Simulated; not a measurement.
LiPb: the change of pressure and largest V_zz with volume scale

All results are calculated. Periodic Kohn-Sham DFT of a crystal at fixed atoms, scaled to volume_scale times the given cell; pressure positive in compression, energy less spherical unpolarised free atoms, largest_vzz the field gradient of largest size among the nuclei.

The cell before it is scaled or strained (space group R-3m, No. 166):
```
LiPb
1.0
      2.4935     1.4396     2.0627
     -2.4935     1.4396     2.0627
      0.0000    -2.8792     2.0627
Li Pb
1 1
Direct
  0.50000 0.50000 0.50000
  0.00000 0.00000 0.00000
```

Settings of every row: method frozen-core PAW; functional PBEsol; relativity scalar; k mesh 10x10x10; filling fermi-dirac; smearing width 0.03 eV; wave cutoff 420 eV; paw set soft_2.

Atom start moment: 0 on all atoms.

Limits: PAW files made with PBE; field gradient without spin-orbit coupling on heavy atoms; no gap: field gradients move with the k mesh; no spin-orbit coupling on heavy atoms.

| row | volume scale | V (Å³/atom) | pressure (GPa) | largest V_zz (1e21 V/m^2) |
| --- | --- | --- | --- | --- |
| 1 | 0.94 | 20.88 | 1.308 | 3.176 |
| 2 | 0.96 | 21.325 | 0.445 | 3.159 |
| 3 | 0.98 | 21.769 | -0.325 | 3.14 |
| 4 | 0.99 | 21.991 | -0.677 | 3.128 |
| 5 | 1 | 22.213 | -1.009 | 3.114 |
| 6 | 1.01 | 22.435 | -1.321 | 3.097 |
| 7 | 1.02 | 22.657 | ? | ? |
| 8 | 1.04 | 23.102 | -2.146 | 3.027 |
| 9 | 1.06 | 23.546 | -2.612 | 2.969 |

Question: what pressure and largest V_zz should row 7 give?

Worked fit of pressure. Take u = (V_r/V)^(2/3) − 1 with V_r = 22.102 Å³ an atom, which is twice the finite (Eulerian) strain; such expansions in the strain, on which the Birch-Murnaghan equation of state is built, carry the rest volume and the bulk modulus. The shown rows have u = 0.03865, 0.02415, 0.01017, 0.00336, -0.00333, -0.00992, -0.02907, -0.04131. Least squares give pressure = −0.8453 + 49.467 × u + 162.13 × u² GPa; a straight line predicts inner rows, each left out in turn, worse (root mean square 0.086 against 0.00095 GPa). The rows lie off it by -0.001, 0.001, 0.000, 0.000, -0.001, -0.001, 0.000, 0.000. The pressure vanishes at u = 0.0162, or V = 21.57 Å³ an atom, and there the bulk modulus at fixed shape and fractions is B = −V dP/dV = (2/3)(1 + u) dP/du = 37.1 GPa. Letting shape and atoms relax would as a rule lower it, by much in layered, chain or molecular crystals. The withheld row has u = -0.0164, so the fit gives −0.8453 + 49.467 × (-0.0164) + 162.13 × (-0.0164)² = -1.613 GPa.

The calculation gave -1.614 GPa. The fit lies 0.001 GPa (0.026 % of the column's range) above it, one unit of the last digit.

Worked fit of largest V_zz. Take t = volume scale − 1. The shown rows have t = -0.06, -0.04, -0.02, -0.01, 0, 0.01, 0.04, 0.06. Least squares give largest V_zz = 3.1126 − 1.695 × t − 11.34 × t² 1e21 V/m^2; a straight line predicts inner rows, each left out in turn, worse (root mean square 0.014 against 0.0026 1e21 V/m^2). The rows lie off it by 0.003, -0.003, -0.002, 0.000, 0.001, 0.002, 0.000, -0.001. The withheld row has t = 0.02, so the fit gives 3.1126 − 1.695 × (0.02) − 11.34 × (0.02)² = 3.074 1e21 V/m^2.

The calculation gave 3.078 1e21 V/m^2. The fit lies 0.004 1e21 V/m^2 (1.9 % of the column's range) below it; its largest miss of a shown row is 0.003 1e21 V/m^2.

Time and hardware: 9 timed runs behind this (inputs of 2 atoms) took 4.2 to 16 s of wall time each (median 5.2 s), on one thread of Arm Neoverse V2. Launch command: `dft run input.yaml --threads 1 --pin off --max-ram 3072MiB --backend cpu --events-out ev --progress --plain --runs-dir out`. The hosts were shared, so the times are rough. The program was a development build.
